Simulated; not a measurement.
A run of the program is set up as follows.

Contents of input.yaml:

```yaml
crystal:
  lattice:
    - [2.4885700697, 1.4367765996, 7.997061]
    - [-2.4885700697, 1.4367765996, 7.997061]
    - [0.0, -2.8735531992, 7.997061]
  atoms:
    - { symbol: Ni, position: [0.5, 0.5, 0.5], spin: 1.0 }
    - { symbol: Ni, position: [0.33253333, 0.33253333, 0.33253333], spin: 1.0 }
    - { symbol: Ni, position: [0.66746667, 0.66746667, 0.66746667], spin: 1.0 }
    - { symbol: Ni, position: [0.5801995, 0.082655, 0.5801995], spin: 1.0 }
    - { symbol: Ni, position: [0.5801995, 0.5801995, 0.082655], spin: 1.0 }
    - { symbol: Ni, position: [0.082655, 0.5801995, 0.5801995], spin: 1.0 }
    - { symbol: Ni, position: [0.4198005, 0.917345, 0.4198005], spin: 1.0 }
    - { symbol: Ni, position: [0.4198005, 0.4198005, 0.917345], spin: 1.0 }
    - { symbol: Ni, position: [0.917345, 0.4198005, 0.4198005], spin: 1.0 }
    - { symbol: Ca, position: [0.0, 0.0, 0.0] }
    - { symbol: Ca, position: [0.14030533, 0.14030533, 0.14030533] }
    - { symbol: Ca, position: [0.85969467, 0.85969467, 0.85969467] }
hamiltonian:
  xc: pbe
  pseudopotentials: { kind: paw }
magnetization:
  spin_polarized: true
kpoints:
  mp_grid: { grid: [6, 6, 6] }
scf:
  occupations: { method: gaussian, width: 0.011 }
output:
  forces: true
  stress: true
  eigenvalues: true
```

Potentials or basis: built-in PAW.

Launch:

```console
$ dft run input.yaml --threads 4 --pin off --max-ram 11264MiB --backend cpu --events-out ev --progress --plain --runs-dir out
```

(1) Predict the largest force.

(2) Predict the pressure.

Answers

(1) 0.032 eV/Å.

(2) 2.6 GPa.

Timing: the PBE single point behind this (12 atoms in its input) needed 86 s of wall time on 4 threads of Intel Xeon at 2.5 GHz (Skylake/Cascade Lake), with a peak memory of 1.4 GiB. The host was shared, and the program was a development build.
